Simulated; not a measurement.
Calculated 17O NMR of the central transition for PNO

Cell: a computed structure from the Materials Project (it need not be an observed phase).

```yaml
crystal:
  lattice:
    - [4.48982, 0.00000, 0.00000]
    - [-0.08920, 7.00350, 0.00000]
    - [-0.01332, -0.15064, 9.48509]
  atoms:
    - { symbol: P, position: [0.99567, 0.99072, 0.00199] }
    - { symbol: P, position: [0.99584, 0.75921, 0.75017] }
    - { symbol: P, position: [0.00489, 0.98843, 0.50261] }
    - { symbol: P, position: [0.02465, 0.75263, 0.24842] }
    - { symbol: P, position: [0.49586, 0.48229, 0.74880] }
    - { symbol: P, position: [0.49191, 0.49592, 0.25660] }
    - { symbol: P, position: [0.50392, 0.26315, 0.49433] }
    - { symbol: P, position: [0.49666, 0.26812, 0.00173] }
    - { symbol: N, position: [0.85981, 0.87198, 0.87581] }
    - { symbol: N, position: [0.63676, 0.37648, 0.87431] }
    - { symbol: N, position: [0.65120, 0.36633, 0.37008] }
    - { symbol: N, position: [0.35735, 0.36604, 0.62275] }
    - { symbol: N, position: [0.35903, 0.38040, 0.12633] }
    - { symbol: N, position: [0.26010, 0.63518, 0.32749] }
    - { symbol: N, position: [0.13286, 0.86927, 0.62218] }
    - { symbol: N, position: [0.13383, 0.88827, 0.13015] }
    - { symbol: O, position: [0.86529, 0.88086, 0.37285] }
    - { symbol: O, position: [0.74633, 0.11776, 0.55633] }
    - { symbol: O, position: [0.74552, 0.12907, 0.05959] }
    - { symbol: O, position: [0.74540, 0.62123, 0.68596] }
    - { symbol: O, position: [0.75308, 0.63077, 0.19158] }
    - { symbol: O, position: [0.24658, 0.62284, 0.80748] }
    - { symbol: O, position: [0.24591, 0.12697, 0.93813] }
    - { symbol: O, position: [0.25156, 0.11605, 0.43434] }
```

Sites (sets of like atoms) are named by element and the number of their first atom in this list.

All values are calculated (DFT, r2SCAN, plane waves and PAW, scalar-relativistic, 500 eV cutoff, Γ-centred 5×4×3 k-points, Fermi–Dirac smearing 0.02 eV), not measured.

17O has I = 5/2 and Q = -25.58 mb (Pyykkö 2018); at 28.2 T its Larmor frequency is ν₀ = 162.8 MHz. Only the quadrupole interaction is simulated: positions count from each site's isotropic chemical shift, and J coupling is left out, as are shift anisotropy and dipolar coupling, which fast spinning averages.

Q: Simulate the second-order pattern (fast magic-angle spinning, Gaussian broadening 0.3 kHz) of site O22 (2 P at 1.59 Å, angle 140°).

A: The calculation gives C_Q = -8.84 MHz and η = 0.19, so ν_Q = 1.33 MHz and the centre of gravity lies at -17.9 ppm (-2.91 kHz).

offset (kHz), height and a bar:
```
   -7.564          0 
   -7.329          2 #
   -7.094          6 ##
   -6.859          7 ##
   -6.624          7 ##
   -6.389          8 ##
   -6.154          8 ##
   -5.919          8 ##
   -5.684          8 ##
   -5.449          9 ###
   -5.214          9 ###
   -4.979         21 ######
   -4.744         45 ##############
   -4.509         63 ###################
   -4.274         86 ##########################
   -4.039         77 #######################
   -3.804         62 ###################
   -3.569         56 #################
   -3.333         53 ################
   -3.098         52 ################
   -2.863         52 ################
   -2.628         53 ################
   -2.393         55 #################
   -2.158         59 ##################
   -1.923         66 ####################
   -1.688         82 #########################
   -1.453        100 ##############################
   -1.218         84 #########################
   -0.983         67 ####################
   -0.748         42 #############
   -0.513          7 ##
   -0.278          0
```

At O22 V_zz runs parallel to the line that joins its two neighbours (within 1°).

Run time: the run behind this (24 atoms in its input) took 4.2 min (wall time) on one thread of AMD EPYC 7R43 (Zen 3). Launch command: `dft run input.yaml --threads 1 --pin off --max-ram 2560MiB --backend cpu --events-out ev --progress --plain --runs-dir out`. The host was shared with other jobs. The program was a development build.
